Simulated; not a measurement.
# KSrPO4: properties at the relaxed cell

The task here is to estimate one member of a computed series from the others.

Computed with an electronic-structure code (DFT PBE, scalar-relativistic, plane waves, PAW, unless a step's input says otherwise).

## The system as given

It takes space group Pnma (No. 62, orthorhombic). The conventional cell has a = 7.442 Å, b = 5.628 Å, c = 9.765 Å, α = 90.00°, β = 90.00°, γ = 90.00°. K (site symmetry m) is surrounded by 8 O at 2.67 to 2.97 Å. Sr (site symmetry m) has 7 O at 2.60 to 2.76 Å as nearest neighbours. P (site symmetry m) has 4 O at 1.55 to 1.57 Å as nearest neighbours. O (site symmetry m) is surrounded by 1 P at 1.57 Å. O (site symmetry 1) is surrounded by 1 P at 1.56 Å. O (site symmetry m) is surrounded by 1 P at 1.55 Å.

Coordinates:

```cif
data_structure
_symmetry_space_group_name_H-M 'P 1'
_symmetry_Int_Tables_number 1
_cell_length_a 7.4423
_cell_length_b 5.6281
_cell_length_c 9.7648
_cell_angle_alpha 90.000
_cell_angle_beta 90.000
_cell_angle_gamma 90.000
_cell_volume 409.01
loop_
_atom_site_label
_atom_site_type_symbol
_atom_site_fract_x
_atom_site_fract_y
_atom_site_fract_z
_atom_site_occupancy
K1 K 0.15855 0.25000 0.58203 1
K2 K 0.34145 0.75000 0.08203 1
K3 K 0.65855 0.25000 0.91797 1
K4 K 0.84145 0.75000 0.41797 1
Sr1 Sr 0.00131 0.25000 0.19565 1
Sr2 Sr 0.49869 0.75000 0.69565 1
Sr3 Sr 0.50131 0.25000 0.30435 1
Sr4 Sr 0.99869 0.75000 0.80435 1
P1 P 0.22570 0.25000 0.91585 1
P2 P 0.27430 0.75000 0.41585 1
P3 P 0.72570 0.25000 0.58415 1
P4 P 0.77430 0.75000 0.08415 1
O1 O 0.30819 0.25000 0.06362 1
O2 O 0.19181 0.75000 0.56362 1
O3 O 0.80819 0.25000 0.43638 1
O4 O 0.69181 0.75000 0.93638 1
O5 O 0.28741 0.02214 0.83748 1
O6 O 0.21259 0.97786 0.33748 1
O7 O 0.78741 0.47786 0.66252 1
O8 O 0.71259 0.52214 0.16252 1
O9 O 0.71259 0.97786 0.16252 1
O10 O 0.78741 0.02214 0.66252 1
O11 O 0.21259 0.52214 0.33748 1
O12 O 0.28741 0.47786 0.83748 1
O13 O 0.51744 0.25000 0.57302 1
O14 O 0.98256 0.75000 0.07302 1
O15 O 0.01744 0.25000 0.92698 1
O16 O 0.48256 0.75000 0.42698 1
```

This cell was relaxed beforehand with the same method: volume 14.61 Å³/atom, gap on the mesh 5.11 eV.

The first run:

input.yaml reads:

```yaml
crystal:
  lattice:
    - [7.442335327, 0.0, 0.0]
    - [0.0, 5.6281248687, 0.0]
    - [0.0, 0.0, 9.7647916791]
  atoms:
    - { symbol: K, position: [0.1585526633, 0.25, 0.5820317773] }
    - { symbol: K, position: [0.3414473367, 0.75, 0.0820317773] }
    - { symbol: K, position: [0.6585526633, 0.25, 0.9179682227] }
    - { symbol: K, position: [0.8414473367, 0.75, 0.4179682227] }
    - { symbol: Sr, position: [1.0013132582, 0.25, 0.1956468372] }
    - { symbol: Sr, position: [0.4986867418, 0.75, 0.6956468372] }
    - { symbol: Sr, position: [0.5013132582, 0.25, 0.3043531628] }
    - { symbol: Sr, position: [-0.0013132582, 0.75, 0.8043531628] }
    - { symbol: P, position: [0.2256988586, 0.25, 0.9158505186] }
    - { symbol: P, position: [0.2743011414, 0.75, 0.4158505186] }
    - { symbol: P, position: [0.7256988586, 0.25, 0.5841494814] }
    - { symbol: P, position: [0.7743011414, 0.75, 0.0841494814] }
    - { symbol: O, position: [0.3081887285, 0.25, 0.0636231131] }
    - { symbol: O, position: [0.1918112715, 0.75, 0.5636231131] }
    - { symbol: O, position: [0.8081887285, 0.25, 0.4363768869] }
    - { symbol: O, position: [0.6918112715, 0.75, 0.9363768869] }
    - { symbol: O, position: [0.2874097746, 0.0221362762, 0.8374841229] }
    - { symbol: O, position: [0.2125902254, 0.9778637238, 0.3374841229] }
    - { symbol: O, position: [0.7874097746, 0.4778637238, 0.6625158771] }
    - { symbol: O, position: [0.7125902254, 0.5221362762, 0.1625158771] }
    - { symbol: O, position: [0.7125902254, 0.9778637238, 0.1625158771] }
    - { symbol: O, position: [0.7874097746, 0.0221362762, 0.6625158771] }
    - { symbol: O, position: [0.2125902254, 0.5221362762, 0.3374841229] }
    - { symbol: O, position: [0.2874097746, 0.4778637238, 0.8374841229] }
    - { symbol: O, position: [0.5174404575, 0.25, 0.5730192421] }
    - { symbol: O, position: [0.9825595425, 0.75, 0.0730192421] }
    - { symbol: O, position: [0.0174404575, 0.25, 0.9269807579] }
    - { symbol: O, position: [0.4825595425, 0.75, 0.4269807579] }
basis:
  ecutwfc: 420
kpoints:
  mp_grid: { grid: [4, 4, 4] }
hamiltonian:
  xc: pbesol
scf:
  occupations: { method: gaussian, width: 0.02 }
output:
  forces: true
  stress: true
  eigenvalues: true
relax:
  adjacent_minimum: "off"
  f_tol: 0.005
  max_steps: 50
  cell: { stress_tol: 0.05 }
```

On the command line:

```
$ dft run input.yaml --threads 8 --pin off --max-ram 22528MiB --backend cpu --events-out ev --progress --plain --runs-dir out
```

Steps of the session up to this table: Relaxing with PBEsol; The cell under PBE+D3(BJ); Relaxing with LDA; Relaxing with r2SCAN.

One of the session's tables, all rows but one given; the rest of the session is left out.

It belongs to the step «One structure, several functionals». 

```
functional  a (Å)  b (Å)  c (Å)  volume (Å³/atom)  gap on the mesh (eV)
       PBE  7.442  5.628  9.765             14.61                  5.11
    PBEsol  7.315  5.532  9.599             13.87                  5.28
PBE+D3(BJ)  7.348  5.564  9.649             14.09                  5.34
       LDA      ?      ?      ?                 ?                     ?
    r2SCAN  7.347  5.548  9.630             14.02                  6.10
```

Q: Estimate the row for LDA from the others.

The run gave: a (Å): 7.189; b (Å): 5.446; c (Å): 9.450; volume (Å³/atom): 13.21; gap on the mesh (eV): 5.49. In the column «a (Å)» it is the lowest.

Wall time of the runs with 28 atoms in the input, where recorded: PBE cell relaxation, 86 s; PBEsol cell relaxation, 2.3 min; LDA cell relaxation, 2.6 min; PBE+D3(BJ) cell relaxation, 2.7 min; r2SCAN cell relaxation, 3.4 min. They ran on 8 threads of AMD EPYC 7B13 (Zen 3). Each time covers all that its run computed. The hosts were shared with other jobs. The program was a development build.
